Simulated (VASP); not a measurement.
GaP:

```
Ga P
1.0
     3.84172    0.00000    0.00000
    -1.92086    3.32703    0.00000
     0.00000    0.00000    6.33293
Ga P
2 2
Direct
  0.33333 0.66667 0.00005
  0.66667 0.33333 0.50005
  0.33333 0.66667 0.37395
  0.66667 0.33333 0.87395
```

Measurements of this composition are mostly on another form, of space group No. 216.

| Quantity | Value |
| --- | --- |
| Program | VASP 6.6.1 |
| Task | relaxation of cell and atoms |
| Functional | PBEsol |
| Dispersion | D4 |
| Potentials or basis | VASP PAW PBE potentials, release 64 (Ga_d, P) |
| Cutoff | 600 eV |
| k mesh | 8 × 8 × 4 |
| Occupations | fermi-dirac, width 0.05 eV |
| Spin | no spin polarisation |

At the start: pressure -2.4 GPa; volume 20.24 Å³/atom.

Question: How do energy, volume and symmetry change on relaxing?

Answer: Over 8 steps the energy falls by 4.4 meV/atom and the volume is 19.67 Å³/atom (-2.8 %); space group P6_3mc (No. 186, to 0.05 Å).

Step by step:
```tsv
step	energy change (eV)	largest force (eV/Å)	pressure (GPa)	volume (Å³)
1	0.0000	0.0050	-2.38	80.94
2	-0.0126	0.0133	1.23	77.47
3	-0.0177	0.0066	0.00	78.65
4	-0.0177	0.0064	-0.11	78.69
5	-0.0177	0.0024	0.03	78.69
6	-0.0177	0.0032	-0.04	78.69
7	-0.0177	0.0007	-0.03	78.69
8	-0.0177	0.0000	-0.02	78.69
```

Final structure:
```
Ga P
1.0
     3.80583    0.00000    0.00000
    -1.90292    3.29595    0.00000
     0.00000    0.00000    6.27301
Ga P
2 2
Cartesian
  0.0000 2.1973 0.0005
  1.9029 1.0986 3.1370
  0.0000 2.1973 2.3456
  1.9029 1.0986 5.4821
```

Caveat: the PAW data sets were made with another functional, which shifts forces and pressure a little.

Run time: the PBEsol+D4 cell relaxation behind this (4 atoms in its input) took 2.4 min on one MPI rank of Intel Xeon 6975P-C (Granite Rapids). Command: `mpirun -np 1 vasp_std > vasp.out`. The host was shared with other jobs, which can slow a run.
